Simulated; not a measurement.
# YN: relaxation of cell and atoms with PBEsol

YN:

```xyz
2
Lattice="0.0000 2.4385 2.4385 2.4385 0.0000 2.4385 2.4385 2.4385 0.0000" Properties=species:S:1:pos:R:3 pbc="T T T"
Y     0.0000    0.0000    0.0000
N     2.4385    2.4385    2.4385
```

- Program: an electronic-structure code
- Task: relaxation of cell and atoms
- Functional: PBEsol
- Potentials or basis: all-electron LAPW, scalar-relativistic
- Basis error allowed: 0.001 eV/atom
- k mesh: 9 × 9 × 9
- Occupations: fermi-dirac, width 0.05 eV
- Spin: no spin polarisation
- Target pressure: 5 GPa

```yaml
Relaxed_volume: 13.93 Å³/atom
Relaxed_cell: a = 3.403 Å, b = 3.403 Å, c = 3.403 Å, α = 60.00°, β = 60.00°, γ = 60.00°
Space_group_after_relaxing_to_0.05_Å: Fm-3m (No. 225)
Energy_change_on_relaxing_the_enthalpy_is_what_falls: +4.7 meV/atom
Ionic_steps: 4
Pressure_after_relaxing: 5.0 GPa
```

Step by step:
| step | energy change (eV) | largest force (eV/Å) | volume (Å³) |
| --- | --- | --- | --- |
| 1 | 0.0000 | 0.0000 | 29.00 |
| 2 | 0.0071 | 0.0000 | 27.94 |
| 3 | 0.0095 | 0.0000 | 27.86 |
| 4 | 0.0095 | 0.0000 | 27.86 |

Final structure:
```cif
data_structure
_symmetry_space_group_name_H-M 'P 1'
_symmetry_Int_Tables_number 1
_cell_length_a 3.4028
_cell_length_b 3.4028
_cell_length_c 3.4028
_cell_angle_alpha 60.000
_cell_angle_beta 60.000
_cell_angle_gamma 60.000
_cell_volume 27.86
loop_
_atom_site_label
_atom_site_type_symbol
_atom_site_fract_x
_atom_site_fract_y
_atom_site_fract_z
_atom_site_occupancy
Y1 Y 0.00000 0.00000 0.00000 1
N1 N 0.50000 0.50000 0.50000 1
```

Wall time 32 s on 1 thread of Arm Neoverse N1, with other jobs on the host, peak memory 0.27 GiB.
